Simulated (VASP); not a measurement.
# SnS₂: binding between layers, by functional

SnS₂, P-3m1 (no. 164), 3 atoms in the cell.

| Functional | Binding energy, rigid layers (meV/Å²) | Best gap between layers (Å) | Time (s) |
|---|---|---|---|
| vdW-DF2 | 16 | 3.3 | 551 |
| vdW-DF3-opt1 | 17 | 2.9 | 488 |
| vdW-DF3-opt2 | 19 | 2.9 | 428 |

## Input of the first row

INCAR:
```
PREC = Accurate
ENCUT = 520
EDIFF = 1E-6
ISMEAR = 0
SIGMA = 0.02
LREAL = False
LASPH = True
GGA_COMPAT = False
ALGO = Normal
NELM = 150
ISIF = 2
LWAVE = False
LCHARG = False
GGA = ML
LUSE_VDW = True
AGGAC = 0.0
ZAB_VDW = -1.8867
KPAR = 4
```

KPOINTS.step1:
```
k-points
0
Gamma
  6 6 4
```

KPOINTS.step4:
```
k-points
0
Gamma
  6 6 3
```

KPOINTS.step10:
```
k-points
0
Gamma
  6 6 2
```

POSCAR.step1:
```
SnS2
1.0
    3.6390000000      0.0000000000      0.0000000000
   -1.8195000000      3.1514664444      0.0000000000
    0.0000000000      0.0000000000      5.4180000000
Sn S
1 2
Direct
    0.0000000000      0.0000000000      0.0000000000
    0.6666666670      0.3333333330      0.7292358800
    0.3333333330      0.6666666670      0.2707641200
```

POSCAR.step2:
```
SnS2
1.0
    3.6390000000      0.0000000000      0.0000000000
   -1.8195000000      3.1514664444      0.0000000000
    0.0000000000      0.0000000000      5.5680000000
Sn S
1 2
Direct
    0.0000000000      0.0000000000      0.0000000000
    0.6666666670      0.3333333330      0.7365301720
    0.3333333330      0.6666666670      0.2634698280
```

POSCAR.step3:
```
SnS2
1.0
    3.6390000000      0.0000000000      0.0000000000
   -1.8195000000      3.1514664444      0.0000000000
    0.0000000000      0.0000000000      5.7180000000
Sn S
1 2
Direct
    0.0000000000      0.0000000000      0.0000000000
    0.6666666670      0.3333333330      0.7434417630
    0.3333333330      0.6666666670      0.2565582370
```

POSCAR.step4:
```
SnS2
1.0
    3.6390000000      0.0000000000      0.0000000000
   -1.8195000000      3.1514664444      0.0000000000
    0.0000000000      0.0000000000      5.8680000000
Sn S
1 2
Direct
    0.0000000000      0.0000000000      0.0000000000
    0.6666666670      0.3333333330      0.7500000000
    0.3333333330      0.6666666670      0.2500000000
```

POSCAR.step5:
```
SnS2
1.0
    3.6390000000      0.0000000000      0.0000000000
   -1.8195000000      3.1514664444      0.0000000000
    0.0000000000      0.0000000000      6.0180000000
Sn S
1 2
Direct
    0.0000000000      0.0000000000      0.0000000000
    0.6666666670      0.3333333330      0.7562313060
    0.3333333330      0.6666666670      0.2437686940
```

POSCAR.step6:
```
SnS2
1.0
    3.6390000000      0.0000000000      0.0000000000
   -1.8195000000      3.1514664444      0.0000000000
    0.0000000000      0.0000000000      6.1680000000
Sn S
1 2
Direct
    0.0000000000      0.0000000000      0.0000000000
    0.6666666670      0.3333333330      0.7621595330
    0.3333333330      0.6666666670      0.2378404670
```

POSCAR.step7:
```
SnS2
1.0
    3.6390000000      0.0000000000      0.0000000000
   -1.8195000000      3.1514664444      0.0000000000
    0.0000000000      0.0000000000      6.3680000000
Sn S
1 2
Direct
    0.0000000000      0.0000000000      0.0000000000
    0.6666666670      0.3333333330      0.7696293970
    0.3333333330      0.6666666670      0.2303706030
```

POSCAR.step8:
```
SnS2
1.0
    3.6390000000      0.0000000000      0.0000000000
   -1.8195000000      3.1514664444      0.0000000000
    0.0000000000      0.0000000000      6.6680000000
Sn S
1 2
Direct
    0.0000000000      0.0000000000      0.0000000000
    0.6666666670      0.3333333330      0.7799940010
    0.3333333330      0.6666666670      0.2200059990
```

POSCAR.step9:
```
SnS2
1.0
    3.6390000000      0.0000000000      0.0000000000
   -1.8195000000      3.1514664444      0.0000000000
    0.0000000000      0.0000000000      7.0680000000
Sn S
1 2
Direct
    0.0000000000      0.0000000000      0.0000000000
    0.6666666670      0.3333333330      0.7924448220
    0.3333333330      0.6666666670      0.2075551780
```

POSCAR.step10:
```
SnS2
1.0
    3.6390000000      0.0000000000      0.0000000000
   -1.8195000000      3.1514664444      0.0000000000
    0.0000000000      0.0000000000      8.8680000000
Sn S
1 2
Direct
    0.0000000000      0.0000000000      0.0000000000
    0.6666666670      0.3333333330      0.8345737480
    0.3333333330      0.6666666670      0.1654262520
```

POSCAR.step11:
```
SnS2
1.0
    3.6390000000      0.0000000000      0.0000000000
   -1.8195000000      3.1514664444      0.0000000000
    0.0000000000      0.0000000000     13.8680000000
Sn S
1 2
Direct
    0.0000000000      0.0000000000      0.0000000000
    0.6666666670      0.3333333330      0.8942169020
    0.3333333330      0.6666666670      0.1057830980
```

Commands (each step's output is kept before the next begins):
```
cat potpaw_PBE.64/Sn_d/POTCAR potpaw_PBE.64/S/POTCAR > POTCAR
cp KPOINTS.step1 KPOINTS
cp POSCAR.step1 POSCAR
mpirun -np 4 vasp_std > vasp.out
rm WAVECAR CHG
cp POSCAR.step2 POSCAR
mpirun -np 4 vasp_std > vasp.out
rm WAVECAR CHG
cp POSCAR.step3 POSCAR
mpirun -np 4 vasp_std > vasp.out
rm WAVECAR CHG
cp KPOINTS.step4 KPOINTS
cp POSCAR.step4 POSCAR
mpirun -np 4 vasp_std > vasp.out
rm WAVECAR CHG
cp POSCAR.step5 POSCAR
mpirun -np 4 vasp_std > vasp.out
rm WAVECAR CHG
cp POSCAR.step6 POSCAR
mpirun -np 4 vasp_std > vasp.out
rm WAVECAR CHG
cp POSCAR.step7 POSCAR
mpirun -np 4 vasp_std > vasp.out
rm WAVECAR CHG
cp POSCAR.step8 POSCAR
mpirun -np 4 vasp_std > vasp.out
rm WAVECAR CHG
cp POSCAR.step9 POSCAR
mpirun -np 4 vasp_std > vasp.out
rm WAVECAR CHG
cp KPOINTS.step10 KPOINTS
cp POSCAR.step10 POSCAR
mpirun -np 4 vasp_std > vasp.out
rm WAVECAR CHG
cp POSCAR.step11 POSCAR
mpirun -np 4 vasp_std > vasp.out
```

Changes of the last row against the first:
```
(all steps)
- GGA = ML
+ GGA = MK
+ PARAM1 = 0.1234568
+ PARAM2 = 0.58
+ IVDW_NL = 4
```

VASP 6.6.1 took 551 s on 4 cores (Intel Xeon 6975P-C (Granite Rapids)), a shared host.
